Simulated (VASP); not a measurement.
The system is YSi.

```
Y Si
1.0
     2.14330   -5.28377    0.00000
     2.14330    5.28377    0.00000
     0.00000    0.00000    3.83365
Y Si
2 2
Direct
  0.14063 0.85937 0.75000
  0.85937 0.14063 0.25000
  0.42448 0.57552 0.75000
  0.57552 0.42448 0.25000
```

The cell is a database's computed one.

- Program: VASP 6.6.1
- Task: relaxation of cell and atoms
- Functional: RPBE
- Potentials or basis: VASP PAW PBE potentials, release 64 (Y_sv, Si)
- Cutoff: 600 eV
- k mesh: 10 × 10 × 12
- Occupations: gaussian, width 0.1 eV
- Spin: no spin polarisation

At the start: pressure 1.7 GPa; volume 21.71 Å³/atom.

Q: Where does the relaxation end?

A: Over 9 steps the energy falls by 2.4 meV/atom and the volume is 22.14 Å³/atom (+2.0 %); space group Cmcm (No. 63, to 0.05 Å).

Step by step:
| step | energy change (eV) | largest force (eV/Å) | pressure (GPa) | volume (Å³) |
| --- | --- | --- | --- | --- |
| 1 | 0.0000 | 0.0544 | 1.74 | 86.83 |
| 2 | -0.0044 | 0.0464 | -1.20 | 89.82 |
| 3 | -0.0093 | 0.0292 | -0.01 | 88.54 |
| 4 | -0.0093 | 0.0288 | -0.04 | 88.58 |
| 5 | -0.0094 | 0.0183 | -0.04 | 88.57 |
| 6 | -0.0095 | 0.0092 | -0.03 | 88.57 |
| 7 | -0.0095 | 0.0032 | 0.03 | 88.51 |
| 8 | -0.0095 | 0.0032 | 0.03 | 88.51 |
| 9 | -0.0095 | 0.0010 | 0.00 | 88.55 |

Final structure:
```
CELL_PARAMETERS angstrom
2.15494 -5.31468 0.00000
2.15494 5.31468 0.00000
0.00000 0.00000 3.86579
ATOMIC_POSITIONS crystal
Y 0.14031 0.85969 0.75000
Y 0.85969 0.14031 0.25000
Si 0.42402 0.57598 0.75000
Si 0.57598 0.42402 0.25000
```

Caveat: the PAW data sets were made with another functional, which shifts forces and pressure a little.

Timing: the RPBE cell relaxation behind this (4 atoms in its input) took 19 min of wall time on one MPI rank of Intel Xeon Platinum 8559C (Emerald Rapids). Launch command: `mpirun -np 1 vasp_std > vasp.out`. The host was shared with other jobs.
